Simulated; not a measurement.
**Zn3P2S8: gradients and densities at the nuclei**

Wanted: quadrupolar parameters for every site of Zn3P2S8, with a sense of how robust they are. The cell is a computed entry of the Materials Project. Planned: a single point, then r2SCAN.

Program: an electronic-structure code. Level of theory: DFT, PBE, plane-wave PAW, default files, scalar-relativistic, as far as a step names no other. These are calculated values, not measurements.

1 further run of the same task is left out (it didn't finish).

## 1. Starting point

It takes space group P-4n2 (No. 118, tetragonal). Conventional cell: a = 7.906 Å, b = 7.906 Å, c = 9.202 Å, α = 90.00°, β = 90.00°, γ = 90.00°. Around Zn (site symmetry 2) lie 4 S at 2.33 to 2.44 Å. Zn (site symmetry -4) is surrounded by 4 S at 2.37 Å. P (site symmetry 2) has 4 S at 2.02 to 2.11 Å as nearest neighbours. Around S (site symmetry 1) lie 1 P at 2.11 Å and 2 Zn at 2.37 to 2.44 Å. Around S (site symmetry 1) lie 1 P at 2.02 Å and 1 Zn at 2.33 Å.

Structure file:

```cif
data_structure
_symmetry_space_group_name_H-M 'P 1'
_symmetry_Int_Tables_number 1
_cell_length_a 7.9056
_cell_length_b 7.9056
_cell_length_c 9.2019
_cell_angle_alpha 90.000
_cell_angle_beta 90.000
_cell_angle_gamma 90.000
_cell_volume 575.11
loop_
_atom_site_label
_atom_site_type_symbol
_atom_site_fract_x
_atom_site_fract_y
_atom_site_fract_z
_atom_site_occupancy
Zn1 Zn 0.50000 0.00000 0.48188 1
Zn2 Zn 0.00000 0.50000 0.51812 1
Zn3 Zn 0.50000 0.00000 0.01812 1
Zn4 Zn 0.00000 0.50000 0.98188 1
Zn5 Zn 0.50000 0.50000 0.00000 1
Zn6 Zn 0.00000 0.00000 0.50000 1
P1 P 0.74343 0.24343 0.25000 1
P2 P 0.24343 0.25657 0.75000 1
P3 P 0.75657 0.74343 0.75000 1
P4 P 0.25657 0.75657 0.25000 1
S1 S 0.24775 0.52312 0.13838 1
S2 S 0.52312 0.75225 0.86162 1
S3 S 0.97688 0.25225 0.36162 1
S4 S 0.02312 0.74775 0.36162 1
S5 S 0.74775 0.97688 0.63838 1
S6 S 0.25225 0.02312 0.63838 1
S7 S 0.76431 0.03347 0.12542 1
S8 S 0.03347 0.23569 0.87458 1
S9 S 0.96653 0.76431 0.87458 1
S10 S 0.23569 0.96653 0.12542 1
S11 S 0.53347 0.26431 0.37458 1
S12 S 0.46653 0.73569 0.37458 1
S13 S 0.73569 0.53347 0.62542 1
S14 S 0.26431 0.46653 0.62542 1
S15 S 0.75225 0.47688 0.13838 1
S16 S 0.47688 0.24775 0.86162 1
```

## 2. Gradients at the starting positions

input.yaml

```yaml
crystal:
  lattice:
    - [7.905616, 0.0, 0.0]
    - [0.0, 7.905616, 0.0]
    - [0.0, 0.0, 9.201905]
  atoms:
    - { symbol: Zn, position: [0.5, 0.0, 0.481876] }
    - { symbol: Zn, position: [0.0, 0.5, 0.518124] }
    - { symbol: Zn, position: [0.5, 0.0, 0.018124] }
    - { symbol: Zn, position: [0.0, 0.5, 0.981876] }
    - { symbol: Zn, position: [0.5, 0.5, 0.0] }
    - { symbol: Zn, position: [0.0, 0.0, 0.5] }
    - { symbol: P, position: [0.743432, 0.243432, 0.25] }
    - { symbol: P, position: [0.243432, 0.256568, 0.75] }
    - { symbol: P, position: [0.756568, 0.743432, 0.75] }
    - { symbol: P, position: [0.256568, 0.756568, 0.25] }
    - { symbol: S, position: [0.247754, 0.523117, 0.138382] }
    - { symbol: S, position: [0.523117, 0.752246, 0.861618] }
    - { symbol: S, position: [0.976883, 0.252246, 0.361618] }
    - { symbol: S, position: [0.023117, 0.747754, 0.361618] }
    - { symbol: S, position: [0.747754, 0.976883, 0.638382] }
    - { symbol: S, position: [0.252246, 0.023117, 0.638382] }
    - { symbol: S, position: [0.764305, 0.033468, 0.125419] }
    - { symbol: S, position: [0.033468, 0.235695, 0.874581] }
    - { symbol: S, position: [0.966532, 0.764305, 0.874581] }
    - { symbol: S, position: [0.235695, 0.966532, 0.125419] }
    - { symbol: S, position: [0.533468, 0.264305, 0.374581] }
    - { symbol: S, position: [0.466532, 0.735695, 0.374581] }
    - { symbol: S, position: [0.735695, 0.533468, 0.625419] }
    - { symbol: S, position: [0.264305, 0.466532, 0.625419] }
    - { symbol: S, position: [0.752246, 0.476883, 0.138382] }
    - { symbol: S, position: [0.476883, 0.247754, 0.861618] }
kpoints:
  mp_grid: { grid: [4, 4, 3] }
scf:
  occupations: { method: fermi_dirac, width: 0.02 }
hamiltonian:
  xc: pbe
  pseudopotentials: { kind: paw }
output:
  forces: true
  stress: true
  populations: true
  efg:
    quadrupole_moments_barn: { Zn: 0.122, S: -0.0694 }
    contact_densities: true
```

Launch:

```bash
$ dft run input.yaml --threads 1 --pin off --max-ram 2560MiB --backend cpu --events-out ev --progress --plain --runs-dir out
```

Output:

```text
Warning: RAYON_NUM_THREADS=1 ignored (pool sized by the plan → 1); use --threads N
Engine: dft, aarch64-unknown-linux-gnu
Pseudopotentials: kind: paw
Pseudopotential: Zn, paw, valence charge 12, recommended cutoff 420 eV (normal), Zn.paw
Pseudopotential: P, paw, valence charge 5, recommended cutoff 420 eV (normal), P.paw
Pseudopotential: S, paw, valence charge 6, recommended cutoff 420 eV (normal), S.paw
Functional definition: PBE
  parameter kappa = 0.804
  parameter beta = 0.06672455060314922
  exchange = pbe_x(kappa = kappa, mu = beta*pi^2/3)
  correlation = pbe_c(beta = beta)
Crystal: 26 atoms, lattice volume = 575.108 Å³
Basis set: ecut = 420 eV, 11271 PW (Γ), exchange–correlation on 108×108×128 points (8 copies of the dense FFT grid, shifted against one another)
Bands: 120, of which v1, the nominal top of the filled ones, is band 94 counted from 1 (93 counted from 0)
Symmetry: 8 space group operations
Space group: P-4n2 (ITA 118), of the structure as read, at distance tolerance 8.3e-5 Å
k-points: 12 of 48 (time reversal used)
Non-local potential: Zn, projectors of the file, l = 0: 2, l = 1: 2, l = 2: 3, l = 3: 1
Non-local potential: P, projectors of the file, l = 0: 2, l = 1: 2, l = 2: 2
Non-local potential: S, projectors of the file, l = 0: 2, l = 1: 2, l = 2: 2
PAW form: soft (Blöchl's): semilocal exchange-correlation on the pseudo side does not see the compensation charge
PAW one-centre angular grid: Zn, 590 points (default); XC on 64 Gauss nodes
PAW one-centre angular grid: P, 110 points (default); XC on 64 Gauss nodes
PAW one-centre angular grid: S, 110 points (default); XC on 64 Gauss nodes
Initial density: superposition of atomic densities (neutral atoms: chi_scale 0, normalization atom), corrected by the library's trained network
Initial wavefunctions: pseudopotential atomic-orbital guess
Functional: x = pbe(κ = 0.804, μ = 0.2195149727645171), c = pbe(β = 0.06672455060314922)
SCF iter   1: F=—  HF=-37382.000043 eV  |F-HF|=—  |Δ(HF+E_count)|=         —  Δρ=1.19e-3  dr2=6.47e-3  ethr=1.77e-3  ⟨swp⟩=7.9  Hψ=7034  notcnv=0  defer=59
preconditioner: auto → Resta (q_TF=auto, 2.264 Å⁻¹)  ε∞=5.4  [insulator: Δε(μ)=2.424 eV  Ē_g=10.095 eV  σ=0.020 eV  W_gap=1.00  n_scr=118 (ndim 8)  ℏωp=21.2 eV  f_vac=0.036  D(μ)=0.00/eV (n_scr^D=0)  ε∞_Penn≈5.4]
SCF iter   2: F=—  HF=-37381.993768 eV  |F-HF|=—  |Δ(HF+E_count)|=   6.27e-3  Δρ=7.63e-4  dr2=3.02e-3  ethr=3.44e-6  ⟨swp⟩=3.0  Hψ=3354  notcnv=0  defer=189
SCF iter   3: F=—  HF=-37381.994856 eV  |F-HF|=—  |Δ(HF+E_count)|=   1.09e-3  Δρ=2.77e-4  dr2=3.87e-4  ethr=1.61e-6  ⟨swp⟩=2.5  Hψ=2167  notcnv=0  defer=189
SCF iter   4: F=—  HF=-37381.995111 eV  |F-HF|=—  |Δ(HF+E_count)|=   2.55e-4  Δρ=1.56e-4  dr2=1.72e-4  ethr=2.06e-7  ⟨swp⟩=2.0  Hψ=2303  notcnv=0  defer=189
SCF iter   5: F=—  HF=-37381.995068 eV  |F-HF|=—  |Δ(HF+E_count)|=   4.29e-5  Δρ=7.32e-5  dr2=5.16e-5  ethr=9.16e-8  ⟨swp⟩=2.0  Hψ=2076  notcnv=0  defer=189
SCF iter   6: F=—  HF=-37381.995887 eV  |F-HF|=—  |Δ(HF+E_count)|=   8.19e-4  Δρ=1.75e-5  dr2=3.01e-6  ethr=2.74e-8  ⟨swp⟩=2.0  Hψ=2111  notcnv=0  defer=189
SCF iter   7: F=—  HF=-37381.995888 eV  |F-HF|=—  |Δ(HF+E_count)|=   1.49e-6  Δρ=1.27e-5  dr2=5.84e-7  ethr=1.60e-9  ⟨swp⟩=3.2  Hψ=3052  notcnv=0  defer=189
SCF iter   8: F=-37381.995888 eV  HF=-37381.995888 eV  |F-HF|=3.80e-8  |Δ(HF+E_count)|=   2.22e-7  Δρ=4.51e-6  dr2=9.80e-8  ethr=5.32e-11  ⟨swp⟩=12.7  Hψ=8980  notcnv=0
SCF 1 converged in 8 iterations: F = -37381.995888 eV  dr2 = 9.80e-8
SCF converged after 8 iterations
Free energy (F): -37381.995888 eV
Harris-Foulkes:  -37381.995888 eV  (|F-HF|=3.80e-8)
Internal energy: -37381.995888 eV  (E = F + TS)
E sigma→0 (E₀):  -37381.995888 eV
Fermi energy:    5.587469 eV
--- Per-component energies (eV) ---
  E_band       = -267.234605
  E_kinetic    = 2781.279176
  E_local      = -15983.075010  (includes V_loc(G=0)·N_el)
  E_nonlocal   = 4274.472533
  E_hartree    = 6553.320148
  E_xc         = -2620.158813
  E_vxc        = -1949.747011  (∫ρ·V_xc dr)
  E_paw        = -22852.414259  (= ΣΔE_a)
  E_vpaw       = -2496.795950  (= ΣTr[D̂ρ^β])
  E_aug_tail   = -0.002092  (compensation charges beyond the density's cutoff)
  E_ewald      = -9535.417571
  E_smearing   = -0.000000  (= −TS)
  E_closure    = 0.000000  (closes the sum)
  Σ components = -37381.995888   (vs F -37381.995888, Δ=0.00e0)
--- Forces (eV/Å), atoms counted from 1 ---
  atom   1  Zn    -0.00000000    -0.00000000     0.01567537
  atom   2  Zn    -0.00000000    -0.00000000    -0.01567537
  atom   3  Zn    -0.00000000     0.00000000    -0.01567537
  atom   4  Zn    -0.00000000     0.00000000     0.01567537
  atom   5  Zn    -0.00000000    -0.00000000     0.00000000
  atom   6  Zn    -0.00000000     0.00000000    -0.00000000
  atom   7  P      0.00169653     0.00169653     0.00000000
  atom   8  P      0.00169653    -0.00169653     0.00000000
  atom   9  P     -0.00169653     0.00169653    -0.00000000
  atom  10  P     -0.00169653    -0.00169653    -0.00000000
  atom  11  S      0.01308999    -0.04670427    -0.05023345
  atom  12  S     -0.04670427    -0.01308999     0.05023345
  atom  13  S      0.04670427    -0.01308999     0.05023345
  atom  14  S     -0.04670427     0.01308999     0.05023345
  atom  15  S      0.01308999     0.04670427    -0.05023345
  atom  16  S     -0.01308999    -0.04670427    -0.05023345
  atom  17  S     -0.02251907    -0.08678101    -0.07550557
  atom  18  S     -0.08678101     0.02251907     0.07550557
  atom  19  S      0.08678101    -0.02251907     0.07550557
  atom  20  S      0.02251907     0.08678101    -0.07550557
  atom  21  S     -0.08678101    -0.02251907     0.07550557
  atom  22  S      0.08678101     0.02251907     0.07550557
  atom  23  S      0.02251907    -0.08678101    -0.07550557
  atom  24  S     -0.02251907     0.08678101    -0.07550557
  atom  25  S     -0.01308999     0.04670427    -0.05023345
  atom  26  S      0.04670427     0.01308999     0.05023345
  max |Σ_I F_I| component: 2.78e-17 eV/Å
--- Stress (GPa, compression-positive) ---
        0.203866       0.000000       0.000000
        0.000000       0.203866       0.000000
        0.000000       0.000000       0.148497
  P = ⅓ Tr σ = 0.1854 GPa (1.854 kbar)
--- PAW observables at the nuclei: V_zz in 10²¹ V/m², potentials from the cell's mean, atoms counted from 1 ---
  atom   1  Zn V_zz =    -4.580035   η = 0.1909   by run symmetry: allowed   C_q = -13.5109 MHz
            electrostatic potential = -3939.469475 V   contact ρ = 166604.040061 e/Å³
  atom   2  Zn V_zz =    -4.580035   η = 0.1909   by run symmetry: allowed   C_q = -13.5109 MHz
            electrostatic potential = -3939.469475 V   contact ρ = 166604.040061 e/Å³
  atom   3  Zn V_zz =    -4.580035   η = 0.1909   by run symmetry: allowed   C_q = -13.5109 MHz
            electrostatic potential = -3939.469475 V   contact ρ = 166604.040061 e/Å³
  atom   4  Zn V_zz =    -4.580035   η = 0.1909   by run symmetry: allowed   C_q = -13.5109 MHz
            electrostatic potential = -3939.469475 V   contact ρ = 166604.040061 e/Å³
  atom   5  Zn V_zz =    +1.365077   η = 0.0000   by run symmetry: allowed   C_q = +4.0269 MHz
            electrostatic potential = -3939.283477 V   contact ρ = 166603.098602 e/Å³
  atom   6  Zn V_zz =    +1.365077   η = 0.0000   by run symmetry: allowed   C_q = +4.0269 MHz
            electrostatic potential = -3939.283477 V   contact ρ = 166603.098602 e/Å³
  atom   7  P  V_zz =    -2.492864   η = 0.8609   by run symmetry: allowed
            electrostatic potential = -1488.542240 V   contact ρ = 16017.130117 e/Å³
  atom   8  P  V_zz =    -2.492864   η = 0.8609   by run symmetry: allowed
            electrostatic potential = -1488.542240 V   contact ρ = 16017.130117 e/Å³
  atom   9  P  V_zz =    -2.492864   η = 0.8609   by run symmetry: allowed
            electrostatic potential = -1488.542240 V   contact ρ = 16017.130117 e/Å³
  atom  10  P  V_zz =    -2.492864   η = 0.8609   by run symmetry: allowed
            electrostatic potential = -1488.542240 V   contact ρ = 16017.130117 e/Å³
  atom  11  S  V_zz =   +16.572486   η = 0.6572   by run symmetry: allowed   C_q = -27.8100 MHz
            electrostatic potential = -1630.710858 V   contact ρ = 19769.130350 e/Å³
  atom  12  S  V_zz =   +16.572486   η = 0.6572   by run symmetry: allowed   C_q = -27.8100 MHz
            electrostatic potential = -1630.710858 V   contact ρ = 19769.130350 e/Å³
  atom  13  S  V_zz =   +16.572486   η = 0.6572   by run symmetry: allowed   C_q = -27.8100 MHz
            electrostatic potential = -1630.710858 V   contact ρ = 19769.130350 e/Å³
  atom  14  S  V_zz =   +16.572486   η = 0.6572   by run symmetry: allowed   C_q = -27.8100 MHz
            electrostatic potential = -1630.710858 V   contact ρ = 19769.130350 e/Å³
  atom  15  S  V_zz =   +16.572486   η = 0.6572   by run symmetry: allowed   C_q = -27.8100 MHz
            electrostatic potential = -1630.710858 V   contact ρ = 19769.130350 e/Å³
  atom  16  S  V_zz =   +16.572486   η = 0.6572   by run symmetry: allowed   C_q = -27.8100 MHz
            electrostatic potential = -1630.710858 V   contact ρ = 19769.130350 e/Å³
  atom  17  S  V_zz =   +18.307349   η = 0.6178   by run symmetry: allowed   C_q = -30.7213 MHz
            electrostatic potential = -1631.245187 V   contact ρ = 19770.516445 e/Å³
  atom  18  S  V_zz =   +18.307349   η = 0.6178   by run symmetry: allowed   C_q = -30.7213 MHz
            electrostatic potential = -1631.245187 V   contact ρ = 19770.516445 e/Å³
  atom  19  S  V_zz =   +18.307349   η = 0.6178   by run symmetry: allowed   C_q = -30.7213 MHz
            electrostatic potential = -1631.245187 V   contact ρ = 19770.516445 e/Å³
  atom  20  S  V_zz =   +18.307349   η = 0.6178   by run symmetry: allowed   C_q = -30.7213 MHz
            electrostatic potential = -1631.245187 V   contact ρ = 19770.516445 e/Å³
  atom  21  S  V_zz =   +18.307349   η = 0.6178   by run symmetry: allowed   C_q = -30.7213 MHz
            electrostatic potential = -1631.245187 V   contact ρ = 19770.516445 e/Å³
  atom  22  S  V_zz =   +18.307349   η = 0.6178   by run symmetry: allowed   C_q = -30.7213 MHz
            electrostatic potential = -1631.245187 V   contact ρ = 19770.516445 e/Å³
  atom  23  S  V_zz =   +18.307349   η = 0.6178   by run symmetry: allowed   C_q = -30.7213 MHz
            electrostatic potential = -1631.245187 V   contact ρ = 19770.516445 e/Å³
  atom  24  S  V_zz =   +18.307349   η = 0.6178   by run symmetry: allowed   C_q = -30.7213 MHz
            electrostatic potential = -1631.245187 V   contact ρ = 19770.516445 e/Å³
  atom  25  S  V_zz =   +16.572486   η = 0.6572   by run symmetry: allowed   C_q = -27.8100 MHz
            electrostatic potential = -1630.710858 V   contact ρ = 19769.130350 e/Å³
  atom  26  S  V_zz =   +16.572486   η = 0.6572   by run symmetry: allowed   C_q = -27.8100 MHz
            electrostatic potential = -1630.710858 V   contact ρ = 19769.130350 e/Å³
--- Band table (eV; the first three rows and the last of 12) ---
  k-point 0: bands = ["-10.9752", "-10.7550", "-10.7204", "-10.7204", "-8.4150", "-8.2680", "-8.2416", "-8.1552", "-8.1415", "-8.1121", "-8.1121", "-7.9772", "-7.9772", "-7.8376", "-7.8376", "-7.6279", "-4.4910", "-3.9506", "-3.8121", "-3.8121", "-2.2735", "-2.1432", "-2.1276", "-2.0986", "-2.0927", "-2.0927", "-2.0526", "-2.0330", "-2.0330", "-1.9103", "-1.8986", "-1.8715", "-1.8715", "-1.8471", "-1.8434", "-1.7818", "-1.7818", "-1.7233", "-1.7210", "-1.7180", "-1.7180", "-1.7079", "-1.7066", "-1.6987", "-1.6876", "-1.6768", "-1.6451", "-1.5698", "-1.5698", "-1.4965", "-1.4204", "-1.3573", "-0.7230", "-0.7230", "-0.3009", "-0.3009", "-0.2866", "-0.2530", "-0.2232", "-0.1997", "0.0177", "0.0177", "0.1634", "0.3315", "0.5328", "1.1371", "1.3018", "1.6583", "1.8192", "2.0458", "2.0458", "2.1032", "2.3542", "2.4202", "2.4202", "2.4238", "2.6354", "2.6354", "2.7862", "2.7862", "3.0392", "3.0392", "3.2636", "3.4969", "3.4969", "3.5195", "3.6292", "3.6336", "3.6336", "3.8158", "4.0288", "4.0288", "4.3040", "4.3853", "6.8000", "6.8084", "7.0457", "7.1357", "7.1357", "7.4565", "7.6205", "7.7381", "7.7381", "7.8410", "8.2027", "8.2027", "8.2960", "8.4106", "8.8629", "9.1409", "9.1824", "9.1824", "9.3435", "9.3458", "9.5461", "9.9245", "9.9731", "10.1398", "10.3345", "10.3605"]
[... 3 lines left out ...]
--- Löwdin populations: 26 sites ---
  site symbol       q [e]
     0     Zn     10.7351
     1     Zn     10.7351
     2     Zn     10.7351
     3     Zn     10.7351
     4     Zn     10.7273
     5     Zn     10.7273
     6      P      4.1071
     7      P      4.1071
     8      P      4.1071
     9      P      4.1071
    10      S      6.5903
    11      S      6.5903
    12      S      6.5903
    13      S      6.5903
    14      S      6.5903
    15      S      6.5903
    16      S      6.4711
    17      S      6.4711
    18      S      6.4711
    19      S      6.4711
    20      S      6.4711
    21      S      6.4711
    22      S      6.4711
    23      S      6.4711
    24      S      6.5903
    25      S      6.5903
  spilling = 0.014283 (of n_electrons = 188.000000)
```

It took 2.3 min on 1 thread of Arm Neoverse V2, shared host; peak memory 1.1 GiB.

At the end: gap on the mesh 2.41 eV, largest force 0.117 eV/Å, pressure 0.2 GPa.

Site by site (atoms counted from 1):

| site | atoms | first shell | V_zz (10²¹ V/m²) | η | C_Q (MHz) |
| --- | --- | --- | --- | --- | --- |
| Zn1 | 1, 2, 3, 4 | 4 S at 2.33–2.44 Å | -4.58 | 0.19 | -13.5 (⁶⁷Zn) |
| Zn5 | 5, 6 | 4 S at 2.37 Å | 1.37 | 0.00 | 4.03 (⁶⁷Zn) |
| P | 7, 8, 9, 10 | 4 S at 2.02–2.11 Å | -2.49 | 0.86 | – |
| S11 | 11, 12, 13, 14, … | 1 P at 2.11 Å, 2 Zn at 2.37–2.44 Å | 16.57 | 0.66 | -27.8 (³³S) |
| S17 | 17, 18, 19, 20, … | 1 P at 2.02 Å, 1 Zn at 2.33 Å, angle 105° | 18.31 | 0.62 | -30.7 (³³S) |

Conventions: |V_zz| ≥ |V_yy| ≥ |V_xx|, η = (V_xx − V_yy)/V_zz, C_Q = eQV_zz/h. Nuclear quadrupole moments: year-2017 set (Pyykkö). A dash under C_Q marks elements without a common quadrupolar isotope.

Direction of the V_zz axis (Cartesian unit vector):

```tsv
site	atom	x	y	z
Zn1	1	0.22	0.98	0.00
Zn5	5	0.00	0.00	1.00
P	7	-0.47	0.47	0.74
S11	11	0.01	0.83	0.56
S17	17	0.05	0.81	0.59
```

(Continued in part 2 of 2.)
